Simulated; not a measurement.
## GdP: the effect of fixed moment

GdP:

```
Gd P
1.0
     0.00000    2.86994    2.86994
     2.86994    0.00000    2.86994
     2.86994    2.86994    0.00000
Gd P
1 1
Direct
  0.00000 0.00000 0.00000
  0.50000 0.50000 0.50000
```

The cell comes from a database or a generator and needn't be the stable form of this composition.

Alike in all runs:

```yaml
Program: an electronic-structure code
Task: single point
Functional: PBE
Potentials_or_basis: built-in PAW
Cutoff: "420 eV (not typed: the program's choice for these potentials)"
k_mesh: 7 × 7 × 7
Occupations: fermi-dirac, width 0.05 eV
```

```tsv
fixed moment	spin	starting moments	energy over the lowest run (meV/atom)	pressure (GPa)
0	collinear spin, program default start	-	3933.2	-1.8
1.8	collinear spin, ferromagnetic start	[1.8, 0.0] μB	2939.9	-0.1
3.5	collinear spin, ferromagnetic start	[3.5, 0.0] μB	2378.6	-0.9
5.2	collinear spin, ferromagnetic start	[5.2, 0.0] μB	?	?
7	collinear spin, ferromagnetic start	[7.0, 0.0] μB	0.0	-0.2
8.8	collinear spin, ferromagnetic start	[8.8, 0.0] μB	1141.6	2.1
10.5	collinear spin, ferromagnetic start	[10.5, 0.0] μB	2909.0	8.6
14	collinear spin, ferromagnetic start	[14.0, 0.0] μB	9533.3	27.1
```

Problem. What does the run with fixed moment 5.2 give?

Solution. Energy over the lowest run 958.3 meV/atom; pressure -0.2 GPa.

Worked out: A parabola through the other rows of the energy over the lowest run, of slope -161 meV/atom per unit of fixed moment there, gives 424.0 meV/atom, against the run's 958.3. A parabola through the other rows of the pressure, of slope 0.822 GPa per unit of fixed moment there, gives -2.5 GPa, against the run's -0.2.

Caveats: the total moment is fixed, so each spin has its own Fermi level; the thresholds are loose for stress; a cell with one magnetic atom can't hold antiferromagnetic order, which such compounds often take (some runs).

Timing: 8 timed runs behind this (PBE single point; inputs of 2 atoms) took 1.6 to 3.1 s of wall time each (median 2.2 s), on 2 threads of Intel Xeon Platinum 8259CL (Skylake/Cascade Lake). Launch command: `dft run input.yaml --threads 2 --pin off --max-ram 5632MiB --backend cpu --events-out ev --progress --plain --runs-dir out`. The hosts were shared, so the times are rough. The program was a development build.
